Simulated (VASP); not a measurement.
# GaAs (P6_3mc) in VASP: a series of runs

One crystal, GaAs, is run at these levels: PBE, LDA, PBEsol; tasks: single point, relaxation of cell and atoms.

All numbers are computed with VASP 6.6.1; they aren't measurements. Logs are shortened: lines on timing, memory, paths and dates and some standing lists are left out, and cuts for length are marked.

**1. Starting point**

Symmetry: P6_3mc, No. 186, hexagonal system. Conventional cell: a = 3.994 Å, b = 3.994 Å, c = 6.586 Å, α = 90.00°, β = 90.00°, γ = 120.00°. As (site symmetry 3m) is surrounded by 4 Ga at 2.45 to 2.46 Å. Ga (site symmetry 3m) has 4 As at 2.45 to 2.46 Å as nearest neighbours.

Measurements of this composition are mostly on another form, of space group No. 216.

**2. Single point, PBE**

File INCAR:

```
SYSTEM = GaAs
PREC     = Accurate       ! precision mode
ENCUT    = 520            ! plane-wave cutoff, eV
EDIFF    = 1E-6           ! SCF threshold, eV
ISMEAR   = 0              ! smearing method
SIGMA    = 0.012          ! smearing width, eV
LREAL    = .FALSE.        ! projectors in reciprocal space
LASPH    = .TRUE.         ! aspherical terms in the spheres
NELM     = 100            ! most SCF steps
ALGO     = Normal         ! electronic algorithm
ISIF     = 2              ! what is computed and relaxed
LWAVE    = .FALSE.        ! write WAVECAR
LCHARG   = .TRUE.         ! write CHGCAR
GGA      = PE             ! functional
LELF     = .TRUE.         ! ELF
LVHAR    = .TRUE.       
NBANDS   = 26             ! bands
```

File KPOINTS:

```
regular mesh
0
G
  8 8 4
  0 0 0
```

File POSCAR:

```
GaAs
1.0
    3.9935904432      0.0000000000      0.0000000000
   -1.9967952216      3.4585507761      0.0000000000
    0.0000000000      0.0000000000      6.5861091900
As Ga
2 2
Direct
    0.6666666667      0.3333333333      0.8740159000
    0.3333333333      0.6666666667      0.3740159000
    0.6666666667      0.3333333333      0.4999841000
    0.3333333333      0.6666666667      0.9999841000
```

Potentials or basis: VASP PAW PBE potentials, release 64 (As, Ga_d).

Started as:

```sh
$ cat potpaw_PBE.64/As/POTCAR potpaw_PBE.64/Ga_d/POTCAR > POTCAR
$ mpirun -np 1 vasp_std > vasp.out
```

OUTCAR:

```text
SYSTEM = GaAs
   PREC = Accurate
   ENCUT = 520
   EDIFF = 1E-6
   ISMEAR = 0
   LREAL = .FALSE.
   LASPH = .TRUE.
   NELM = 100
   ISIF = 2
   GGA = PE

 ion  position               nearest neighbor table
   1  0.667  0.333  0.874-   4 2.45   4 2.45   4 2.45   3 2.46
   2  0.333  0.667  0.374-   3 2.45   3 2.45   3 2.45   4 2.46
   3  0.667  0.333  0.500-   2 2.45   2 2.45   2 2.45   1 2.46
   4  0.333  0.667  1.000-   1 2.45   1 2.45   1 2.45   2 2.46

  LATTYP: Found a hexagonal cell.
 ALAT       =     3.9935904432
 C/A-ratio  =     1.6491699096

  Lattice vectors:

 A1 = (   3.9935904432,   0.0000000000,   0.0000000000)
 A2 = (  -1.9967952216,   3.4585507761,   0.0000000000)
 A3 = (   0.0000000000,   0.0000000000,   6.5861091900)

Analysis of symmetry for initial positions (statically):
=====================================================================
 Subroutine PRICEL returns:
 Original cell was already a primitive cell.

 Routine SETGRP: Setting up the symmetry group for a
 hexagonal supercell.

 Subroutine GETGRP returns: Found 12 space group operations
 (whereof  6 operations were pure point group operations)
 out of a pool of 24 trial point group operations.

The static configuration has the point symmetry C_3v.
 The point group associated with its full space group is C_6v.

Analysis of symmetry for dynamics (positions and initial velocities):
=====================================================================
 Subroutine PRICEL returns:
 Original cell was already a primitive cell.

 Routine SETGRP: Setting up the symmetry group for a
 hexagonal supercell.

 Subroutine GETGRP returns: Found 12 space group operations
 (whereof  6 operations were pure point group operations)
 out of a pool of 24 trial point group operations.

The dynamic configuration has the point symmetry C_3v.
 The point group associated with its full space group is C_6v.

 Subroutine INISYM returns: Found 12 space group operations
 (whereof  6 operations are pure point group operations),
 and found     1 'primitive' translations

----------------------------------------------------------------------------------------

                                     Primitive cell

  volume of cell :      90.9676

  direct lattice vectors                    reciprocal lattice vectors
     3.993590443  0.000000000  0.000000000     0.250401240  0.144569223  0.000000000
    -1.996795222  3.458550776  0.000000000     0.000000000  0.289138447  0.000000000
     0.000000000  0.000000000  6.586109190     0.000000000  0.000000000  0.151834713

  length of vectors
     3.993590443  3.993590443  6.586109190     0.289138447  0.289138447  0.151834713

  position of ions in fractional coordinates (direct lattice)
     0.666666667  0.333333333  0.874015900
     0.333333333  0.666666667  0.374015900
     0.666666667  0.333333333  0.499984100
     0.333333333  0.666666667  0.999984100

  ion indices of the primitive-cell ions
   primitive index   ion index
                 1           1
                 2           2
                 3           3
                 4           4

----------------------------------------------------------------------------------------

 KPOINTS: regular mesh

Automatic generation of k-mesh.
 Grid dimensions read from file:
 generate k-points for:    8    8    4

 Generating k-lattice:

  Cartesian coordinates                     Fractional coordinates (reciprocal lattice)
     0.031300155  0.018071153  0.000000000     0.125000000  0.000000000  0.000000000
     0.000000000  0.036142306  0.000000000     0.000000000  0.125000000  0.000000000
     0.000000000  0.000000000  0.037958678     0.000000000  0.000000000  0.250000000

  Length of vectors
     0.036142306  0.036142306  0.037958678

  Shift w.r.t. Gamma in fractional coordinates (k-lattice)
     0.000000000  0.000000000  0.000000000

 Subroutine IBZKPT returns following result:
 ===========================================

 Found     30 irreducible k-points:

 Following reciprocal coordinates:
            Coordinates               Weight
  0.000000  0.000000  0.000000      1.000000
  0.125000  0.000000  0.000000      6.000000
  0.250000  0.000000  0.000000      6.000000
  0.375000  0.000000  0.000000      6.000000
  0.500000  0.000000  0.000000      3.000000
  0.125000  0.125000  0.000000      6.000000
[... 22 lines left out ...]
  0.250000  0.250000  0.500000      6.000000
  0.375000  0.250000  0.500000      6.000000
   k-points           NKPTS =     30   k-points in BZ     NKDIM =     30   number of bands    NBANDS=     26
   number of dos      NEDOS =    301   number of ions     NIONS =      4
   total plane-waves  NPLWV =  45000
   dimension x,y,z NGX =    30 NGY =   30 NGZ =   50
   dimension x,y,z NGXF=    60 NGYF=   60 NGZF=  100
   ions per type =               2   2
   NGX,Y,Z   is equivalent  to a cutoff of  12.49, 12.49, 12.62 a.u.
   NGXF,Y,Z  is equivalent  to a cutoff of  24.98, 24.98, 25.24 a.u.
 SYSTEM =  GaAs
   PREC   = accura    normal or accurate (medium, high low for compatibility)
   ISTART =      0    job   : 0-new  1-cont  2-samecut
   ICHARG =      2    charge: 1-file 2-atom 10-const
   ISPIN  =      1    spin polarized calculation?
   LNONCOLLINEAR =      F non collinear calculations
   LSORBIT =      F    spin-orbit coupling
   LASPH  =      T    aspherical Exc in radial PAW
   ENCUT  =  520.0 eV  38.22 Ry    6.18 a.u.   7.43  7.43 12.25*2*pi/ulx,y,z
   NELM   =    100;   NELMIN=  2; NELMDL= -5     # of ELM steps
   EDIFF  = 0.1E-05   stopping-criterion for ELM
   LREAL  =      F    real-space projection
   EDIFFG = 0.1E-04   stopping-criterion for IOM
   NSW    =      0    number of steps for IOM
   IBRION =     -1    ionic relax: 0-MD 1-quasi-New 2-CG
   NFREE  =      0    steps in history (QN), initial steepest desc. (CG)
   ISIF   =      2    stress and relaxation
   ISYM   =      2    0-nonsym 1-usesym 2-fastsym
   POTIM  = 0.5000    time-step for ionic-motion
   TEBEG  =    0.0;   TEEND  =   0.0 temperature during run
   PSTRESS=    0.0 pullay stress
   NELECT =      36.0000    total number of electrons
   NUPDOWN=      -1.0000    fix difference up-down
   EMIN   =  10.00;   EMAX   =-10.00  energy-range for DOS
   EFERMI =   0.00;   METHOD = LEGACY
   ISMEAR =     0;   SIGMA  =   0.01  broadening in eV -4-tet -1-fermi 0-gaus
   EFERMI_NEDOS =   21; number of points for ismear=-14 and -15
   IALGO  =     38    algorithm
   IMIX   =      4    mixing-type and parameters
     AMIX     =   0.40;   BMIX     =  1.00
     AMIX_MAG =   1.60;   BMIX_MAG =  1.00
  volume/ion in A,a.u.               =      22.74       153.47
  Fermi-wavevector in a.u.,A,eV,Ry     =   1.201933  2.271323 19.655549  1.444642
  Thomas-Fermi vector in A             =   2.337728
   LORBIT       =      0    0 simple, 1 ext, 2 COOP (PROOUT), +10 PAW based schemes
   GGA     = PE    functional components
   LHFCALC =     F    Hartree Fock is set to
   AEXX    =    0.0000 exact exchange contribution
   IVDW    =     0    specifies the selected vdW correction
   LEPSILON=     F    determine dielectric tensor
   LRPA    =     F    only Hartree local field effects (RPA)
 non-spin polarized calculation
 Gauss-broadening in eV      SIGMA  =   0.01
  energy-cutoff  :      520.00
  volume of cell :       90.97
 maximum number of plane-waves:      2475
 NGX is ok and might be reduce to    30
   NGX = 15   NGY = 15   NGZ = 25

 number of electron      35.9999964 magnetization

 Free energy of the ion-electron system (eV)
  ---------------------------------------------------
  ext. energy  EPLUGINS =         0.00000000
  ---------------------------------------------------
  free energy    TOTEN  =       -16.46448262 eV

  energy without entropy =      -16.46448262  energy(sigma->0) =      -16.46448262

 E-fermi :   4.0496     XC(G=0):  -9.5524

 val. band max:        3.9665605435   @ k =   0.0000   0.0000   0.0000
 cond. band min:       4.4395459400   @ k =   0.0000   0.0000   0.0000
 fundamental gap:      0.4729853965
 Fermi energy:         4.0495678024

 k-point     1 :       0.0000    0.0000    0.0000
  band No.  band energies     occupation
      1     -11.0096      2.00000
      2     -10.9328      2.00000
      3     -10.9296      2.00000
      4     -10.9296      2.00000
      5     -10.9173      2.00000
      6     -10.9173      2.00000
[... 18 lines left out ...]
     25       9.3466      0.00000
     26      11.2358      0.00000

 k-point     2 :       0.1250    0.0000    0.0000
  band No.  band energies     occupation
      1     -11.0143      2.00000
      2     -10.9433      2.00000
      3     -10.9292      2.00000
      4     -10.9262      2.00000
      5     -10.9130      2.00000
      6     -10.9129      2.00000
[... 18 lines left out ...]
     25       9.9556      0.00000
     26      10.8117      0.00000

 k-point     3 :       0.2500    0.0000    0.0000
  band No.  band energies     occupation
      1     -11.0254      2.00000
      2     -10.9732      2.00000
      3     -10.9218      2.00000
      4     -10.9190      2.00000
      5     -10.9028      2.00000
      6     -10.9023      2.00000
[... 18 lines left out ...]
     25      10.7759      0.00000
     26      11.4132      0.00000

 k-point     4 :       0.3750    0.0000    0.0000
  band No.  band energies     occupation
      1     -11.0356      2.00000
      2     -11.0012      2.00000
      3     -10.9154      2.00000
      4     -10.9138      2.00000
      5     -10.8934      2.00000
      6     -10.8916      2.00000
[... 18 lines left out ...]
     25      11.5789      0.00000
     26      12.3105      0.00000
[... 670 lines left out ...]
      1     -11.0220      2.00000
      2     -11.0220      2.00000
      3     -10.9048      2.00000
      4     -10.9048      2.00000
      5     -10.9012      2.00000
      6     -10.9012      2.00000
[... 18 lines left out ...]
     25      12.0432      0.00000
     26      12.0432      0.00000

 k-point    29 :       0.2500    0.2500    0.5000
  band No.  band energies     occupation
      1     -11.0196      2.00000
      2     -11.0196      2.00000
      3     -10.9054      2.00000
      4     -10.9054      2.00000
      5     -10.9013      2.00000
      6     -10.9013      2.00000
[... 18 lines left out ...]
     25      10.2755      0.00000
     26      10.2755      0.00000

 k-point    30 :       0.3750    0.2500    0.5000
  band No.  band energies     occupation
      1     -11.0230      2.00000
      2     -11.0230      2.00000
      3     -10.9030      2.00000
      4     -10.9030      2.00000
      5     -10.9011      2.00000
      6     -10.9011      2.00000
[... 18 lines left out ...]
     25      11.7087      0.00000
     26      11.7087      0.00000

------------------------ aborting loop because EDIFF is reached ----------------------------------------

  FORCE on cell =-STRESS in cart. coord.  units (eV):
  Direction    XX          YY          ZZ          XY          YZ          ZX
  --------------------------------------------------------------------------------------
  -------------------------------------------------------------------------------------
  Total        1.6753915      1.6753915      1.6121302      0.0000000      0.0000000      0.0000000
  in kB       29.5080353     29.5080353     28.3938365      0.0000000      0.0000000      0.0000000
  external PRESSURE =      29.1366357 kB  Pullay stress =       0.0000000 kB

 VOLUME and BASIS-vectors are now :
 -----------------------------------------------------------------------------
  energy-cutoff  :      520.00
  volume of cell :       90.97
      direct lattice vectors                 reciprocal lattice vectors
     3.993590443  0.000000000  0.000000000     0.250401240  0.144569223  0.000000000
    -1.996795222  3.458550776  0.000000000     0.000000000  0.289138447  0.000000000
     0.000000000  0.000000000  6.586109190     0.000000000  0.000000000  0.151834713

 POSITION                                       TOTAL-FORCE (eV/Angst)
 -----------------------------------------------------------------------------------
      1.99680      1.15285      5.75636         0.000000     -0.000000     -0.014729
     -0.00000      2.30570      2.46331         0.000000      0.000000     -0.014729
      1.99680      1.15285      3.29295         0.000000     -0.000000      0.014729
     -0.00000      2.30570      6.58600        -0.000000      0.000000      0.014729
 -----------------------------------------------------------------------------------
    total drift:                               -0.000000     -0.000000      0.000132

  FREE ENERGIE OF THE ION-ELECTRON SYSTEM (eV)
  ---------------------------------------------------
  free  energy   TOTEN  =       -16.4644826200 eV

  energy  without entropy=      -16.4644826200  energy(sigma->0) =      -16.46448262
```

Wall time 1.7 min (1 thread of AMD EPYC 7R43 (Zen 3), shared host); peak memory 0.19 GiB.

What came out:

```
Free energy            : -16.4645 eV
Pressure               : 2.9 GPa
Largest force          : 0.015 eV/Å
Band gap on the k mesh : 0.47 eV, direct
```

Forces on the atoms (eV/Å):
```
As   0.000  0.000 -0.015
As   0.000  0.000 -0.015
Ga   0.000  0.000  0.015
Ga   0.000  0.000  0.015
```

Stress tensor (GPa, compression positive):
```
2.95 0.00 0.00
0.00 2.95 0.00
0.00 0.00 2.84
```

**3. Relaxation of cell and atoms, LDA**

File INCAR:

```
PREC = Accurate
ENCUT = 600
EDIFF = 1E-6
ISMEAR = -1
SIGMA = 0.05
LREAL = False
LASPH = True
NELM = 60
ALGO = Normal
ISIF = 3
LWAVE = False
LCHARG = False
GGA = CA
IBRION = 2
NSW = 60
EDIFFG = -0.005
```

File KPOINTS:

```
Automatic mesh
0
Gamma
  8 8 4
```

POSCAR is that of step 2.

Potentials or basis: VASP PAW LDA potentials, release 64 (As, Ga_d).

Started as:

```sh
$ cat potpaw_LDA.64/As/POTCAR potpaw_LDA.64/Ga_d/POTCAR > POTCAR
$ mpirun -np 1 vasp_std > vasp.out
```

It took 2.1 min on 1 thread of AMD EPYC 9R45 (Zen 5), shared host; peak memory 0.2 GiB.

The run converged. Its results:

```yaml
Free_energy: -19.2347 eV
Relaxed_volume: 22.06 Å³/atom
Relaxed_cell: a = 3.954 Å, b = 3.954 Å, c = 6.518 Å, α = 90.00°, β = 90.00°, γ = 120.00°
Space_group_after_relaxing_to_0.05_Å: P6_3mc (No. 186)
Energy_gained_by_relaxing: 4.6 meV/atom
Ionic_steps: 8
Pressure_after_relaxing: 0.0 GPa
Largest_force_after_relaxing: 0.003 eV/Å
Band_gap_on_the_k_mesh: 0.52 eV, direct
```

Forces on the atoms (eV/Å):
```
As   0.000  0.000 -0.003
As   0.000  0.000 -0.003
Ga   0.000  0.000  0.003
Ga   0.000  0.000  0.003
```

Step by step:
| step | energy change (eV) | largest force (eV/Å) | pressure (GPa) | volume (Å³) |
| --- | --- | --- | --- | --- |
| 1 | 0.0000 | 0.0016 | -2.10 | 90.97 |
| 2 | -0.0151 | 0.0085 | 0.98 | 87.09 |
| 3 | -0.0186 | 0.0064 | -0.03 | 88.23 |
| 4 | -0.0186 | 0.0064 | 0.09 | 88.17 |
| 5 | -0.0186 | 0.0011 | -0.20 | 88.31 |
| 6 | -0.0186 | 0.0037 | 0.04 | 88.25 |
| 7 | -0.0186 | 0.0011 | -0.08 | 88.26 |
| 8 | -0.0186 | 0.0034 | 0.01 | 88.25 |

Final structure:
```
As Ga
1.0
     3.95419    0.00000    0.00000
    -1.97709    3.42443    0.00000
     0.00000    0.00000    6.51764
As Ga
2 2
Direct
  0.66667 0.33333 0.87398
  0.33333 0.66667 0.37398
  0.66667 0.33333 0.50002
  0.33333 0.66667 0.00002
```

Levels at points of the mesh, in eV from the valence-band top:
| k point | band 16 | band 17 | band 18 | band 19 | band 20 | band 21 |
| --- | --- | --- | --- | --- | --- | --- |
| (0.00, 0.00, 0.00) | -0.19 | 0.00 | 0.00 | 0.52 | 0.64 | 3.41 |
| (0.50, 0.00, 0.00) | -2.84 | -2.56 | -1.28 | 1.17 | 2.27 | 3.70 |
| (0.00, 0.00, 0.50) | -0.75 | -0.75 | -0.75 | 1.39 | 1.39 | 4.25 |
| (0.50, 0.00, 0.50) | -2.31 | -2.19 | -2.19 | 1.18 | 1.18 | 2.81 |

**4. Relaxation of cell and atoms, PBEsol**

File INCAR:

```
SYSTEM = GaAs
PREC = Accurate ; ENCUT = 600
EDIFF = 1E-6 ; ISMEAR = -1
SIGMA = 0.05 ; LREAL = .False.
LASPH = .True. ; NELM = 60
ALGO = Normal ; ISIF = 3
LWAVE = .False. ; LCHARG = .False.
GGA = PS ; IBRION = 2
NSW = 60 ; EDIFFG = -0.01
```

File KPOINTS:

```
regular mesh
0
Gamma
  8 8 4
  0 0 0
```

POSCAR is that of step 3.

Potentials or basis: VASP PAW PBE potentials, release 64 (As, Ga_d).

Started as:

```sh
$ cat potpaw_PBE.64/As/POTCAR potpaw_PBE.64/Ga_d/POTCAR > POTCAR
$ mpirun -np 1 vasp_std > vasp.out
```

It took 99 s on 1 thread of AMD EPYC 9R45 (Zen 5), shared host; peak memory 0.23 GiB.

It converged, with:

```
Free energy                            : -18.1367 eV
Relaxed volume                         : 22.67 Å³/atom
Relaxed cell                           : a = 3.990 Å, b = 3.990 Å, c = 6.576 Å, α = 90.00°, β = 90.00°, γ = 120.00°
Space group after relaxing (to 0.05 Å) : P6_3mc (No. 186)
Energy gained by relaxing              : 0.0 meV/atom
Ionic steps                            : 4
Pressure after relaxing                : 0.1 GPa
Largest force after relaxing           : 0.003 eV/Å
Band gap on the k mesh                 : 0.43 eV, direct
```

Forces in eV/Å, atoms in the order of the input:
```
As   0.000  0.000  0.003
As   0.000  0.000  0.003
Ga   0.000  0.000 -0.003
Ga   0.000  0.000 -0.003
```

The path:
```tsv
step	energy change (eV)	largest force (eV/Å)	pressure (GPa)	volume (Å³)
1	0.0000	0.0073	-0.19	90.97
2	-0.0001	0.0058	0.15	90.61
3	-0.0002	0.0002	-0.09	90.73
4	-0.0001	0.0031	0.06	90.69
```

Final structure:
```yaml
crystal:
  lattice:
    - [3.99046, 0.00000, 0.00000]
    - [-1.99523, 3.45584, 0.00000]
    - [0.00000, 0.00000, 6.57622]
  atoms:
    - { symbol: As, position: [0.66667, 0.33333, 0.87397] }
    - { symbol: As, position: [0.33333, 0.66667, 0.37397] }
    - { symbol: Ga, position: [0.66667, 0.33333, 0.50003] }
    - { symbol: Ga, position: [0.33333, 0.66667, 0.00003] }
```

Levels at points of the mesh, in eV from the valence-band top:
| k point | band 16 | band 17 | band 18 | band 19 | band 20 | band 21 |
| --- | --- | --- | --- | --- | --- | --- |
| (0.00, 0.00, 0.00) | -0.19 | 0.00 | 0.00 | 0.43 | 0.63 | 3.43 |
| (0.50, 0.00, 0.00) | -2.75 | -2.47 | -1.23 | 1.22 | 2.24 | 3.70 |
| (0.00, 0.00, 0.50) | -0.72 | -0.72 | -0.72 | 1.37 | 1.37 | 4.25 |
| (0.50, 0.00, 0.50) | -2.24 | -2.12 | -2.12 | 1.20 | 1.20 | 2.83 |

Caveat: the PAW data sets were made with another functional, which shifts forces and pressure a little. As with any semilocal functional, this PBEsol gap is likely too small.

[end of part 1 of 2]
